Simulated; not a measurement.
**Ir: response to uniaxial strain along a**

A series on Ir: uniaxial strain along a, -3 to +3 %; the lengths of b and c and the atoms relax, the angles are held. Wanted: energy, stress and any gap along the series.

Program: an electronic-structure code. Level of theory: DFT PBEsol, scalar-relativistic, plane waves, PAW. These are calculated values, not measurements.

2 further runs of the same task are left out: 2 set aside as unsound or not needed.

## Step 1: The system as given

Symmetry: Fm-3m, No. 225, cubic system. Conventional cell: a = 3.830 Å, b = 3.830 Å, c = 3.830 Å, α = 90.00°, β = 90.00°, γ = 90.00°. Ir (site symmetry m-3m) is surrounded by 12 Ir at 2.71 Å.

Structure file:

```xyz
2
Lattice="1.9151 1.9151 0.0000 -1.9151 1.9151 0.0000 0.0000 0.0000 3.8301" Properties=species:S:1:pos:R:3 pbc="T T T"
Ir    0.0000    0.0000    0.0000
Ir    0.0000    1.9151    1.9151
```

It goes back to an entry of the Materials Project.

The unstrained cell comes from an earlier run at this level (2 atoms, E(σ→0) -23598.0718 eV, gap none (metal)).

## Step 2: The cell strained by -1.0 %

input.yaml

```yaml
crystal:
  lattice:
    - [1.8959206463, 1.8959206463, 0.0]
    - [-1.9198590383, 1.9198590383, 0.0]
    - [0.0, 0.0, 3.8397180765]
  atoms:
    - { symbol: Ir, position: [0.0, 0.0, 0.0] }
    - { symbol: Ir, position: [0.5, 0.5, 0.5] }
basis:
  ecutwfc: 420
kpoints:
  mp_grid: { grid: [20, 20, 14] }
hamiltonian:
  xc: pbesol
scf:
  occupations: { method: gaussian, width: 0.1 }
output:
  forces: true
  stress: true
  eigenvalues: true
relax:
  adjacent_minimum: "off"
  f_tol: 0.008
  max_steps: 40
  cell: { stress_tol: 0.015, fix: [a, angles] }
```

Command:

```console
$ dft run input.yaml --threads 1 --pin off --max-ram 2560MiB --backend cpu --events-out ev --progress --plain --runs-dir out
```

Further runs follow: At +1.0 %; the cell strained by -2.0 %; At +2.0 %; the cell strained by -3.0 %; the cell strained by +3.0 %.

**Question.** What will these runs give? Wanted: (1/V) d²E/dε² at zero strain, cubic fit; strain of the free axis b per applied strain.

As calculated:

```
                                    quantity                    value
                         largest energy cost  28.0 meV/atom at -3.0 %
     (1/V) d²E/dε² at zero strain, cubic fit                  639 GPa
strain of the free axis b per applied strain                    -0.10
```

In words: From the curvature follows Young's modulus along a, angles held: 639 GPa. Compression by 3 % costs 28.0 meV/atom and stretching 22.5. The free axis b moves against the applied strain (factor -0.10). Spin-orbit coupling is left out for Ir.

**Sources of the measured values.**

Iridium (fcc metal, Fm-3m): electronic spectra and dielectric response

Iridium is a face-centred cubic metal held together largely by a broad, partly filled 5d band that crosses the Fermi level, so its low-energy optical response joins free-carrier and interband parts. Reflectivity of a sputtered polycrystalline film on oxidised silicon at room temperature, analysed by Kramers–Kronig transformation and Drude–Lorentz fitting, gives a bound-charge dielectric constant at zero frequency of 48 ± 10 [3]. This excludes the Drude term and corresponds to the interband part of a calculated response. Because the crystal is cubic, the film gives the same optical information as a single crystal [3]. The interband absorption peaks include those at 1.0, 1.9, 3.1 and 4.2 eV; they are assigned to transitions from occupied to empty 5d bands with the help of a calculated density of states [3].

Valence-band photoemission on iridium powder places the d-band centre at −3.99 eV relative to the Fermi level [4]. The spectrum samples occupied states only, so a centre taken over the whole d band would lie higher.

The empty 5d states appear at the L₃ edge. The fitted white-line maximum of a powder at room temperature is at 11218.1 ± 0.1 eV [1], while the first derivative for a metal foil gives a threshold of 11215.8 eV [2]. The two mark different points of the edge and need not coincide.

For the metallic component of the 4f₇/₂ and 4f₅/₂ core levels, photoemission gives about 61.0 and 64.0 eV in an anodised Ir(Ni) film on glassy carbon [5], and 60.8 and 63.8 eV in a partly oxidised film grown by atomic layer deposition on NiO/Ni/ZrO₂/n-Si [6]. The spin-orbit splitting is 3.0 eV in both.

Sources

[1] "Spin-Orbit Coupling in Iridium-Based 5d Compounds Probed by X-ray Absorption Spectroscopy" (2012, arXiv:1205.6540)
[2] "Iridium Single Atoms to Nanoparticles: Nurturing the Local Synergy with Cobalt‐Oxide Supported Palladium Nanoparticles for Oxygen Reduction Reaction" (2024, doi:10.1002/advs.202404076)
[3] "Dielectric constants of Ir, Ru, Pt, and IrO2: Contributions from bound charges" (2006, arXiv:cond-mat/0607027)
[4] "Sub-10-nm-sized Au@AuxIr1−x metal-core/alloy-shell nanoparticles as highly durable catalysts for acidic water splitting" (2024, doi:10.1093/nsr/nwae056)
[5] "Oxygen Evolution Reaction at IrO2/Ir(Ni) Film Electrodes Prepared by Galvanic Replacement and Anodization: Effect of Precursor Ni Film Thickness" (2019, doi:10.3390/molecules24112095)
[6] "Atomically dispersed iridium catalysts on silicon photoanode for efficient photoelectrochemical water splitting" (2023, doi:10.1038/s41467-023-36335-0)

Wall-clock times: PBEsol single point (2 atoms), 11 s; PBEsol cell relaxation (7 runs), 13 s to 2 min each. They ran on one thread of Arm Neoverse V1 or Arm Neoverse V2. This isn't a like-for-like benchmark. The hosts were shared with other jobs. The program was a development build.
